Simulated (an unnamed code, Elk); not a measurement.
## unnamed-code LAPW against Elk on Rh

```
Rh
1.0
     0.00000    1.90299    1.90299
     1.90299    0.00000    1.90299
     1.90299    1.90299    0.00000
Rh
1
Direct
  0.00000 0.00000 0.00000
```

The cell is the one relaxed in the Materials Project (mp-74), not relaxed further here; entries there can be hypothetical.

Spin polarisation is left out, and whether a magnetic state lies lower isn't shown here.

Levels of theory: DFT, PBE, all-electron LAPW, scalar-relativistic (unnamed code); DFT, PBE, all-electron APW+lo, Dirac cores, scalar-relativistic bands (Elk 11.2.3 with local patches).

For LAPW: a Γ-centred 18×18×18 k mesh, Fermi–Dirac smearing of 0.05 eV, basis error target 0.5 meV/atom, no spin polarisation. Elk uses a Γ-centred 13×13×13 k mesh, Fermi–Dirac smearing of 0.0272 eV, R·Kmax = 8 on the mean sphere radius, lmax = 10.

Levels are in eV from the Fermi level of each run, named by the unnamed code's filling and matched by band index.

(1) Give the gap or its absence and band levels at some symmetry points as each program finds them.

(2) How closely do the listed levels (all under 8 eV) agree, and where least?

## Answers

(1) Gap: none: with an odd electron count and no spin polarisation the bands can't all be full, a metal in this set-up (spin order or a larger cell could open a gap).
```tsv
quantity	unnamed code	Elk	difference
third level below zero at K (0.375, 0.375, 0.750)	-4.754	-4.746	+0.008
highest filled level at K (0.375, 0.375, 0.750)	-0.696	-0.679	+0.017
lowest empty level at K (0.375, 0.375, 0.750)	0.367	0.387	+0.020
highest filled level at X (0.500, 0.000, 0.500)	-5.934	-5.924	+0.010
lowest empty level at X (0.500, 0.000, 0.500)	0.532	0.555	+0.023
third empty level at X (0.500, 0.000, 0.500)	0.979	0.999	+0.020
third level below zero at U (0.625, 0.250, 0.625)	-4.754	-4.746	+0.008
highest filled level at U (0.625, 0.250, 0.625)	-0.696	-0.679	+0.017
lowest empty level at U (0.625, 0.250, 0.625)	0.367	0.387	+0.020
```

(2) On average within 16 meV; the largest difference is 23 meV, for the lowest empty level at X (0.500, 0.000, 0.500). Mesh, smearing or basis can differ between the runs, so the differences give a measure of numerical error and don't rank the programs.

Wall time: unnamed code, 10 s, on one thread (processor not recorded). The unnamed code was a development build.
